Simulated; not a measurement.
**Settings and field gradients in RbLiSO4**

Cell: a structure deposited in the COD, ions relaxed with PBE at fixed cell.

```cif
data_RbLiSO4
_symmetry_space_group_name_H-M 'P2_1/c'
_symmetry_Int_Tables_number 14
_cell_length_a 5.2880
_cell_length_b 8.7310
_cell_length_c 10.5220
_cell_angle_alpha 90.000
_cell_angle_beta 120.080
_cell_angle_gamma 90.000
loop_
_atom_site_label
_atom_site_type_symbol
_atom_site_symmetry_multiplicity
_atom_site_Wyckoff_symbol
_atom_site_fract_x
_atom_site_fract_y
_atom_site_fract_z
Rb Rb 4 e 0.4961 0.5059 0.2269
Li Li 4 e 0.1696 0.3196 0.4097
S S 4 e 0.8321 0.2085 0.0754
O13 O 4 e 0.8718 0.2511 0.9486
O17 O 4 e 0.5457 0.2709 0.0488
O21 O 4 e 0.8336 0.0390 0.0895
O25 O 4 e 0.0767 0.2749 0.2128
```

One atom of each set is listed.

Reference run. Computed with an electronic-structure code: DFT, PBE, plane waves and PAW, scalar-relativistic, 420 eV cutoff, Γ-centred 4×2×2 k-points, Fermi–Dirac smearing 0.02 eV.

It gives V_zz (10²¹ V/m²) O13 13.60 (η 0.01), Rb -2.48 (η 0.79), S 0.21 (η 0.18), among others. Each of these runs changes the input as listed (caps on SCF iterations aside):

A. kpoints.mp_grid.shift: not typed → [0.5, 0.5, 0.5]
B. kpoints.mp_grid.grid: [4, 2, 2] → [1, 1, 1]; scf.initial_density.chi_scale: not typed → 0.1

(1) Which of these changes matter for the gradients?

Results:

(1) 

```json
{"run": "A", "O13 V_zz (η)": "13.60 (0.02)", "Rb V_zz (η)": "-2.48 (0.79)", "S V_zz (η)": "0.21 (0.18)", "largest change of a gradient tensor, all atoms": "0.00", "note": "converged"}
{"run": "B", "O13 V_zz (η)": "13.65 (0.07)", "Rb V_zz (η)": "2.98 (0.73)", "S V_zz (η)": "0.48 (0.99)", "largest change of a gradient tensor, all atoms": "0.99", "note": "converged; mesh coarser than the reference's; on Rb and S the largest value lies along another axis"}
```

Run B moves them most, on O13 (V_zz from 13.60 to 13.65); against its own size the tensor moves most on Rb among sites above 0.3 (by 0.96, V_zz from -2.48 to 2.98).

In run B the shift comes from kpoints.mp_grid.grid: the other keys steer the path to self-consistency or leave the density as it is.

On the reference run: Without spin–orbit coupling (the program notes it for Rb) the gradients can shift by some per cent, and by up to a factor of two, as the program warns. With these PAW files V_zz is typically within 2 to 3 % of all-electron values, but misses above 10 % occur on Li.

Timing: 3 timed runs behind this (inputs of 28 atoms) took 3.4 to 57 s of wall time each, on one thread of AMD EPYC 9R45 (Zen 5). Launch command: `dft run input.yaml --threads 1 --pin off --max-ram 3072MiB --backend cpu --events-out ev --progress --plain --runs-dir out`. The hosts were shared with other jobs. The program was a development build.
